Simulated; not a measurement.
**GdRh: the effect of fixed moment**

GdRh:

```
Gd Rh
1.0
     3.43500    0.00000    0.00000
     0.00000    3.43500    0.00000
     0.00000    0.00000    3.43500
Gd Rh
1 1
Direct
  0.00000 0.00000 0.00000
  0.50000 0.50000 0.50000
```

Alike in all runs:

```yaml
Program: an electronic-structure code
Task: single point
Functional: PBE
Potentials_or_basis: built-in PAW
Cutoff: "420 eV (not typed: the program's choice for these potentials)"
k_mesh: 7 × 7 × 7
Occupations: fermi-dirac, width 0.05 eV
```

```csv
fixed moment,spin,starting moments,energy over the lowest run (meV/atom),pressure (GPa)
0,"collinear spin, program default start",-,3719.4,-2.5
1.9,"collinear spin, ferromagnetic start","[1.75, 0.15] μB",2723.8,3.5
3.8,"collinear spin, ferromagnetic start","[3.5, 0.3] μB",?,?
5.7,"collinear spin, ferromagnetic start","[5.25, 0.45] μB",254.3,5.3
7.6,"collinear spin, ferromagnetic start","[7.0, 0.6] μB",0.0,3.0
9.5,"collinear spin, ferromagnetic start","[8.75, 0.75] μB",897.3,10.0
11.4,"collinear spin, ferromagnetic start","[10.5, 0.9] μB",2490.6,22.5
15.2,"collinear spin, ferromagnetic start","[14.0, 1.2] μB",8592.5,57.5
```

**Question.** What does the run with fixed moment 3.8 give?

**Answer.** Energy over the lowest run 1532.1 meV/atom; pressure 10.9 GPa.

Worked out: A parabola through the other rows of the energy over the lowest run, of slope -536 meV/atom per unit of fixed moment there, gives 660.1 meV/atom, against the run's 1532.1. A parabola through the other rows of the pressure, of slope 0.421 GPa per unit of fixed moment there, gives -2.1 GPa, against the run's 10.9.

Caveats: the total moment is fixed, so each spin has its own Fermi level; the thresholds are loose for stress; the starting moments weren't kept (some runs); the pressure on the cell as given is tens of GPa (some runs).

Time and hardware: 8 timed runs behind this (PBE single point; inputs of 2 atoms) took 2.4 to 13 s of wall time each (median 3.3 s), on 2 threads of Arm Neoverse V1. Launch command: `dft run input.yaml --threads 2 --pin off --max-ram 5632MiB --backend cpu --events-out ev --progress --plain --runs-dir out`. The hosts were shared, and the program was a development build.
